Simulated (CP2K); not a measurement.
## Co under changes of volume

One of the cells (10.640 Å³/atom); the others are scaled copies at fixed shape and fractional positions:

```
CELL_PARAMETERS angstrom
2.47200 0.00000 0.00000
-1.23600 2.14081 0.00000
0.00000 0.00000 4.02114
ATOMIC_POSITIONS crystal
Co 0.66667 0.33333 0.75000
Co 0.33333 0.66667 0.25000
```

```yaml
Program: CP2K 2026.2
Functional: PBE
Potentials_or_basis: POTENTIAL_UZH Co GTH-PBE-q17; TZVP-MOLOPT-PBE-GTH basis
Density_cutoff: 11565 eV
k_mesh: 12 × 12 × 7
Occupations: fermi-dirac, width 0.05 eV
Spin: collinear spin, ferromagnetic start
Starting_moments: "[2.0, 2.0] μB"
```

```csv
volume (Å³/atom),energy over the lowest point (meV/atom),pressure (GPa),moment (μB per cell)
10.002,63.47,23.4,3.19
10.215,36.61,17.2,3.24
10.427,17.58,11.6,3.28
10.640,5.58,6.5,3.32
10.853,0.00,1.9,3.34
11.066,?,?,?
11.279,5.97,-5.9,3.39
```

**Question.** What does the run at 11.066 Å³/atom give?

**Answer.** Energy over the lowest point 0.34 meV/atom; pressure -2.2 GPa; moment 3.36 μB per cell.

Worked out: A Birch-Murnaghan fit of order 3 (a polynomial in V^(-2/3)) to the other rows has its minimum at 10.95 Å³/atom with B0 = V·E''(V) = 218 GPa and B' = 3.8 at fixed shape and positions, which overstates the stiffness. It gives 0.31 meV/atom at 11.066 Å³/atom, against the run's 0.34, and -dE/dV = -2.3 GPa, against -2.2. A parabola through the other rows of the moment, of slope 0.101 μB per Å³/atom there, gives 3.37 μB, against the run's 3.36.

Energies are extrapolated to zero smearing.

Caveats: the basis of atomic orbitals isn't converged, which shifts pressures, moduli and gaps.

Run times: 7 timed runs behind this (PBE single point; inputs of 2 atoms) needed 2.3 to 3.6 min of wall time each (median 2.5 min), on 2 threads of Arm Neoverse V1. Launch command: `OMP_NUM_THREADS=2 cp2k.psmp -i co_eos.inp -o co_eos.out`. The hosts were shared, so the times are rough.
